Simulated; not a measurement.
Computed with an electronic-structure code, not measured. Plane-wave DFT: an element X is put into a periodic supercell of the crystal below and the atoms relax. X is one of the candidates, and is told by the neutral defect's formation energy over the elements (uncorrected), its moments where the run had spin, and its relaxed neighbours, eight at most.

```
cell
1.0
     3.2305    0.0000    0.0000
    -1.6153    2.7977    0.0000
     0.0000    0.0000    5.2139
Zn O
2 2
Direct
  0.6667 0.3333 0.5006
  0.3333 0.6667 0.0006
  0.6667 0.3333 0.8797
  0.3333 0.6667 0.3797
```

- host atoms in supercell: 36
- functional: PBEsol
- wave cutoff: 420 eV
- k mesh: 2, 2, 2
- k shift: 0.5, 0.5, 0.5 mesh steps
- gaussian smearing: 0.02 eV
- start displacement: 0 angstrom
- electrons started on: no chosen atoms
- candidate elements: Li, C, N, S, Ti, Se
- found formation energy: 3.04 eV
- found largest move from host sites: 0.335 angstrom

```csv
supercell vector,supercell times a (host cell vectors),supercell times b (host cell vectors),supercell times c (host cell vectors)
A,1,-1,-1
B,-2,-1,-1
C,1,2,-1
```

| change element | change kind | change place a (host cell vectors) | change place b (host cell vectors) | change place c (host cell vectors) |
| --- | --- | --- | --- | --- |
| X | on O | 0.6667 | 1.3333 | -1.1203 |

```tsv
found neighbour element	found neighbour distance (angstrom)
Zn	2.298
Zn	2.298
Zn	2.298
Zn	2.306
```

**Question.** Which element is X?

**Answer.** Se.

Caveats: the atoms kept the symmetry of the start, so a distorted state could lie lower; the supercell is small.

Cost: 4 timed runs behind this (inputs of 4 to 36 atoms) needed 1.7 to 37 s of wall time each, on 8 threads of Arm Neoverse V1. For example: PBEsol cell relaxation (4 atoms), 4.1 s; PBEsol single point (36 atoms), 5 s; PBEsol relaxation (36 atoms), 37 s. Launch command: `dft run input.yaml --threads 8 --pin off --max-ram 16384MiB --backend cpu --events-out ev --progress --plain --runs-dir out`. Each time covers all that its run computed. The machines were shared, and the program was a development build.
